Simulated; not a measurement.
A series in volume scale on ZrPt

All results are calculated. Periodic Kohn-Sham DFT of a crystal at fixed atoms, scaled to volume_scale times the given cell; pressure positive in compression, energy less spherical unpolarised free atoms, largest_vzz the field gradient of largest size among the nuclei.

The cell before it is scaled or strained (space group Pm-3m, No. 221):
```
ZrPt
1.0
      3.3601     0.0000     0.0000
      0.0000     3.3601     0.0000
      0.0000     0.0000     3.3601
Zr Pt
1 1
Direct
  0.50000 0.50000 0.50000
  0.00000 0.00000 0.00000
```

Settings of every row: method all-electron LAPW; functional PBE; relativity scalar; k mesh 10x10x10; filling fermi-dirac; smearing width 0.05 eV; basis error target 1 meV/atom; nucleus gaussian.

Atom start moment: 0 on all atoms.

Limits: no spin-orbit coupling on heavy atoms; the cell comes from a prototype or a list of computed structures and needn't be the stable phase.

```csv
row,volume scale,V (Å³/atom),energy less free atoms (eV/atom),pressure (GPa)
1,0.96,18.209,-7.6195,6.507
2,0.98,18.589,-7.6303,2.654
3,1,18.968,?,?
4,1.02,19.348,-7.6267,-3.909
5,1.04,19.727,-7.6141,-6.692
```

Question: what energy less free atoms and pressure should row 3 give?

Worked fit of energy less free atoms. Take u = (V_r/V)^(2/3) − 1 with V_r = 18.968 Å³ an atom, which is twice the finite (Eulerian) strain; such expansions in the strain, on which the Birch-Murnaghan equation of state is built, carry the rest volume and the bulk modulus. The shown rows have u = 0.0276, 0.01355, -0.01314, -0.02582. Least squares give energy less free atoms = −7.63239 − 0.141 × u + 22.01 × u² eV/atom; a straight line predicts inner rows, each left out in turn, worse (root mean square 0.0091 against 9.8e-05 eV/atom). All shown rows lie on it to the printed digit. Its lowest point lies at u = 0.0032, or V = 18.88 Å³ an atom, and the curvature there gives the bulk modulus at fixed shape and fractions, B = (4/9)(1 + u)² E″(u)/V = 167 GPa. The withheld row has u = 0, so the fit gives −7.63239 − 0.141 × (0) + 22.01 × (0)² = -7.6324 eV/atom.

The calculation gave -7.6324 eV/atom. The fit meets it to the printed digit.

Worked fit of pressure. Take u = (V_r/V)^(2/3) − 1 with V_r = 18.968 Å³ an atom, which is twice the finite (Eulerian) strain; such expansions in the strain, on which the Birch-Murnaghan equation of state is built, carry the rest volume and the bulk modulus. The shown rows have u = 0.0276, 0.01355, -0.01314, -0.02582. Least squares give pressure = −0.7999 + 245.813 × u + 684.2 × u² GPa; a straight line predicts inner rows, each left out in turn, worse (root mean square 0.28 against 0.0066 GPa). The rows lie off it by 0.001, -0.002, 0.003, -0.001. The pressure vanishes at u = 0.0032, or V = 18.88 Å³ an atom, and there the bulk modulus at fixed shape and fractions is B = −V dP/dV = (2/3)(1 + u) dP/du = 167 GPa. The withheld row has u = 0, so the fit gives −0.7999 + 245.813 × (0) + 684.2 × (0)² = -0.800 GPa.

The calculation gave -0.805 GPa. The fit lies 0.005 GPa (0.038 % of the column's range) above it; its largest miss of a shown row is 0.003 GPa.

Timing: 5 timed runs behind this (inputs of 2 atoms) took 24 to 38 s of wall time each (median 26 s), on one thread of Arm Neoverse V2. Launch command: `dft run input.yaml --threads 1 --pin off --max-ram 2048MiB --backend cpu --events-out ev --progress --plain --runs-dir out`. The hosts were shared, so the times are rough. The program was a development build.
